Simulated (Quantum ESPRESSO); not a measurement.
Crystal: TaSe2.

```
Ta Se
1.0
     3.50985    0.00000    0.00000
    -1.75492    3.03962    0.00000
     0.00000    0.00000    6.59960
Ta Se
1 2
Direct
  0.00000 0.00000 0.00000
  0.33333 0.66667 0.24661
  0.66667 0.33333 0.75339
```

The cell is a database's computed one.

```yaml
Program: Quantum ESPRESSO 7.5
Task: single point
Functional: PBE
Potentials_or_basis: SSSP 1.3 efficiency PBE
Cutoff: 748 eV
Density_cutoff: 5987 eV
k_mesh: 9 × 9 × 4
Occupations: fermi-dirac, width 0.05 eV
Spin: no spin polarisation
```

On this cell: pressure 1.3 GPa; largest force 0.310 eV/Å; band gap on the k mesh none (metal or under the smearing width).

The same run follows on a disturbed copy (atoms moved at random, drawn with an rms of 0.05 Å):

```
Ta Se
1.0
     3.50985    0.00000    0.00000
    -1.75492    3.03962    0.00000
     0.00000    0.00000    6.59960
Ta Se
1 2
Direct
  0.98285 0.99040 0.99719
  0.32553 0.67852 0.24461
  0.66716 0.33483 0.75436
```

Task: What changes?

Result: The energy (extrapolated to zero smearing) moves by +7.6 meV/atom; pressure 2.0 GPa; largest force 0.666 eV/Å; band gap on the k mesh none (metal or under the smearing width).

Forces on the atoms (eV/Å):
```
Ta   0.120  0.293  0.311
Se   0.105 -0.238  0.314
Se  -0.224 -0.055 -0.625
```

Stress tensor (GPa, compression positive):
```
 1.35 -0.48  1.18
-0.48  0.91 -0.67
 1.18 -0.67  3.78
```

Caveats: this functional lacks dispersion, which binds the layers, so the pressure and a relaxed spacing across them are unreliable (some runs).

Of two timed runs behind this (PBE single point; inputs of 3 atoms), the shorter took 73 s of wall time and the longer 3.5 min, on one thread of Intel Xeon Platinum 8488C (Sapphire Rapids). Launch command: `OMP_NUM_THREADS=1 pw.x -in pw.in > pw.out`. The hosts were shared with other jobs, which can slow a run.
